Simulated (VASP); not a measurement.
A run of VASP 6.6.1 is set up as follows.

Contents of INCAR:

```
PREC = Accurate ; ENCUT = 900
EDIFF = 1E-6 ; ISMEAR = -1
SIGMA = 0.05 ; LREAL = False
LASPH = True ; NELM = 60
ALGO = Normal ; ISIF = 3
LWAVE = False ; LCHARG = False
GGA = PE ; IBRION = 2
NSW = 40 ; EDIFFG = -0.005
```

File KPOINTS:

```
regular mesh
0
Gamma
  9 9 9
```

Contents of POSCAR:

```
ZrS
1.0
    0.0000000000      2.6250000000      2.6250000000
    2.6250000000      0.0000000000      2.6250000000
    2.6250000000      2.6250000000      0.0000000000
Zr S
1 1
Direct
    0.0000000000      0.0000000000      0.0000000000
    0.5000000000      0.5000000000      0.5000000000
```

Potentials or basis: VASP PAW PBE potentials, release 64 (Zr_sv, S).

The run is started by

```console
$ cat potpaw_PBE.64/Zr_sv/POTCAR potpaw_PBE.64/S/POTCAR > POTCAR
$ mpirun -np 1 vasp_std > vasp.out
```

(1) Estimate the space group after relaxing (to 0.05 Å).

(2) Predict the relaxed volume.

(3) What does it give for the relaxed cell?

Answers

(1) Fm-3m (No. 225).

(2) 17.87 Å³/atom.

(3) a = 3.697 Å, b = 3.697 Å, c = 3.697 Å, α = 60.00°, β = 60.00°, γ = 60.00°.

The PBE cell relaxation behind this (2 atoms in its input) needed 81 s of wall time on one MPI rank of Intel Xeon Platinum 8375C (Ice Lake). The host was shared with other jobs, which can slow a run.
